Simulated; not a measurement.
# Zn2SeS: the cost of one run

Program: an electronic-structure code. Level of theory: DFT PBEsol, scalar-relativistic, plane waves, PAW. These are calculated values, not measurements.

The COD entry's cell or inner coordinates are ideal or old and differ from later refinements, so a difference from it is no clean test against experiment.

1 further run of the same task is left out (set aside as unsound or not needed).

**1. The structure to begin with**

The structure is cubic, space group F-43m (No. 216). The conventional cell has a = 5.356 Å, b = 5.356 Å, c = 5.356 Å, α = 90.00°, β = 90.00°, γ = 90.00°. Zn (site symmetry -43m) has 4 S at 2.32 Å as nearest neighbours. Around S (site symmetry -43m) lie 4 Zn at 2.32 Å.

Coordinates:

```xyz
2
Lattice="0.0000 2.6778 2.6778 2.6778 0.0000 2.6778 2.6778 2.6778 0.0000" Properties=species:S:1:pos:R:3 pbc="T T T"
Zn    1.3389    1.3389    1.3389
S     0.0000    0.0000    0.0000
```

This cell was relaxed beforehand with the same method: volume 19.20 Å³/atom, gap on the mesh 2.09 eV.

**2. The 2/2 superlattice along [001]**

m/n counts planes of the exchanged element. Cell and atoms relax; the formation energy counts from both relaxed end members (-2083.7202 eV an atom, and -4353.2272 eV an atom for ZnSe).

The cell holds 2 S, 4 Zn, 2 Se: a = 3.885 Å, b = 3.885 Å, c = 10.989 Å, α = 90.00°, β = 90.00°, γ = 90.00°.

**3. Relaxation**

The input, input.yaml:

```yaml
crystal:
  lattice:
    - [3.8851779107, 0.0, 0.0]
    - [0.0, 3.8851779107, 0.0]
    - [0.0, 0.0, 10.9889425871]
  atoms:
    - { symbol: S, position: [0.0, 0.0, 0.0] }
    - { symbol: Zn, position: [0.0, 0.5, 0.125] }
    - { symbol: S, position: [0.5, 0.5, 0.25] }
    - { symbol: Zn, position: [0.5, 0.0, 0.375] }
    - { symbol: Se, position: [0.0, 0.0, 0.5] }
    - { symbol: Zn, position: [0.0, 0.5, 0.625] }
    - { symbol: Se, position: [0.5, 0.5, 0.75] }
    - { symbol: Zn, position: [0.5, 0.0, 0.875] }
basis:
  ecutwfc: 420
kpoints:
  mp_grid: { grid: [8, 8, 4] }
hamiltonian:
  xc: pbesol
scf:
  occupations: { method: gaussian, width: 0.02 }
output:
  forces: true
  stress: true
  eigenvalues: true
  populations: true
relax:
  adjacent_minimum: "off"
  f_tol: 0.01
  max_steps: 45
  cell: { stress_tol: 0.05 }
```

The run is started by

```console
$ dft run input.yaml --threads 2 --pin off --max-ram 5120MiB --backend cpu --events-out ev --progress --plain --runs-dir out
```

**Question.** How long does this run take on 2 threads of Arm Neoverse V2, shared host, and how much memory does it need?

About 1.7 min, with a peak of 0.63 GiB.
